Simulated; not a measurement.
WS2 with phosphorus replacing S — gradients around a point defect

Defect: phosphorus replacing S, cell charge -1, 36 atoms; a supercell of WS2 (space group P6_3/mmc) built from an entry of the Crystallography Open Database (COD), with the ions relaxed around the defect (PBE).

```xyz
36
Lattice="6.3600 0.0000 0.0000 -4.7700 8.2619 0.0000 0.0000 0.0000 12.5000" Properties=species:S:1:pos:R:3 pbc="T T T"
W    -0.0001    1.8359    3.1338
W    -1.5888    4.5896    3.1305
W    -3.1800    7.3452    3.1309
W     3.1800    1.8346    3.1317
W     1.5887    4.5892    3.1301
W    -0.0002    7.3454    3.1308
W     1.5817    0.9235    9.3723
W    -0.0002    3.6623    9.3692
W    -1.5902    6.4238    9.3767
W     4.7784    0.9240    9.3730
W     3.1802    3.6755    9.3679
W     1.5904    6.4214    9.3723
P    -0.0002    1.8345    7.7348
S    -1.5839    4.5870    7.8024
S    -3.1812    7.3500    7.8069
S     3.1804    1.8337    7.8046
S     1.5839    4.5831    7.8019
S     0.0014    7.3508    7.8088
S     1.5894    0.9189    1.5610
S    -0.0002    3.6704    1.5604
S    -1.5901    6.4262    1.5605
S     4.7704    0.9191    1.5608
S     3.1800    3.6710    1.5616
S     1.5899    6.4262    1.5609
S     0.0003    1.8375   10.9427
S    -1.5961    4.5874   10.9389
S    -3.1838    7.3389   10.9390
S     3.1798    1.8505   10.9381
S     1.5962    4.5879   10.9380
S     0.0042    7.3385   10.9385
S     1.5885    0.9187    4.7062
S     0.0000    3.6702    4.7055
S    -1.5896    6.4265    4.7011
S     4.7713    0.9188    4.7062
S     3.1798    3.6723    4.7012
S     1.5895    6.4254    4.7009
```

Atom numbers follow the list; atoms alike are taken as one site, whose name carries the number of the first.

The defect sits at fractional position (0.1665, 0.2220, 0.6188).

Computed with an electronic-structure code: DFT, PBE, plane waves and PAW, scalar-relativistic, 420 eV cutoff, Γ-centred 4×3×2 k-points, Fermi–Dirac smearing 0.01 eV, cell charge -1.

Conventions: |V_zz| ≥ |V_yy| ≥ |V_xx|, η = (V_xx − V_yy)/V_zz, C_Q = eQV_zz/h.

Moments used: Q(33S) = -69.40 mb. A dash for C_Q marks nuclei without such a moment.

The last gradient column comes from a run on the pure host: its own cell of 6 atoms at the same lattice, PBE, 12×12×3 k-points, ions relaxed with PBE. Small differences can come from the two k-meshes.

(1) List the sites by distance from the defect with their parameters.

## Answers

(1) The run is not spin-polarised.

```json
{"site": "P", "atoms alike": "1", "distance (Å)": "0.00", "V_zz (10²¹ V/m²)": "-5.31", "η": "0.01", "C_Q (MHz)": "–", "V_zz (η) in the pure host": "S -4.57 (0.00)"}
{"site": "W8", "atoms alike": "1", "distance (Å)": "2.45", "V_zz (10²¹ V/m²)": "-19.59", "η": "0.01", "C_Q (MHz)": "–", "V_zz (η) in the pure host": "-17.56 (0.00)"}
{"site": "W10", "atoms alike": "1", "distance (Å)": "2.45", "V_zz (10²¹ V/m²)": "-20.1", "η": "0.06", "C_Q (MHz)": "–", "V_zz (η) in the pure host": "-17.56 (0.00)"}
{"site": "W7", "atoms alike": "1", "distance (Å)": "2.45", "V_zz (10²¹ V/m²)": "-20.0", "η": "0.07", "C_Q (MHz)": "–", "V_zz (η) in the pure host": "-17.56 (0.00)"}
{"site": "S18", "atoms alike": "1", "distance (Å)": "3.17", "V_zz (10²¹ V/m²)": "-4.46", "η": "0.17", "C_Q (MHz)": "7.48", "V_zz (η) in the pure host": "-4.57 (0.00)"}
{"site": "S14", "atoms alike": "2", "distance (Å)": "3.17", "V_zz (10²¹ V/m²)": "-4.44", "η": "0.16", "C_Q (MHz)": "7.45", "V_zz (η) in the pure host": "-4.57 (0.00)"}
{"site": "W5", "atoms alike": "1", "distance (Å)": "5.60", "V_zz (10²¹ V/m²)": "-17.72", "η": "0.00", "C_Q (MHz)": "–", "V_zz (η) in the pure host": "-17.56 (0.00)"}
{"site": "S21", "atoms alike": "1", "distance (Å)": "7.86", "V_zz (10²¹ V/m²)": "-4.65", "η": "0.00", "C_Q (MHz)": "7.80", "V_zz (η) in the pure host": "-4.57 (0.00)"}
```

The nearest sites are listed, then the nearest (where missing) and the farthest of each element: 8 of 31 sites, with |V_zz| up to 17.97 on the others.

Against the pure host, among the host's own atoms, the gradient tensor moves most on W7 at 2.45 Å, by 8.01 along its most changed direction (V_zz from -17.56 to -20.0); on S21, the farthest listed (7.86 Å), it moves by 0.08.

The impurity has 3 W at 2.45 Å.

The defect repeats with the cell of 36 atoms, so it feels its images. S21 lies about as near to a second image as to the first, so V_zz and η there (zeros too) aren't those beside a lone defect. The shape of the repeated cell lowers the symmetry of the defect's site from 3m to 1, so η and the spread among like neighbours partly reflect the cell. A uniform background compensates the cell's charge. Without spin–orbit coupling the gradients at and beside W can be off by some per cent, at some sites by more.

Time and hardware: of two timed runs behind this (inputs of 6 to 36 atoms), the shorter took 1.9 min of wall time and the longer 6.6 min, on 1 to 4 threads of Arm Neoverse N1 or Arm Neoverse V1. Launch command of the longer: `dft run input.yaml --threads 4 --pin off --max-ram 8192MiB --backend cpu --events-out ev --progress --plain --runs-dir out`. The machines were shared, so the times are rough. The program was a development build.
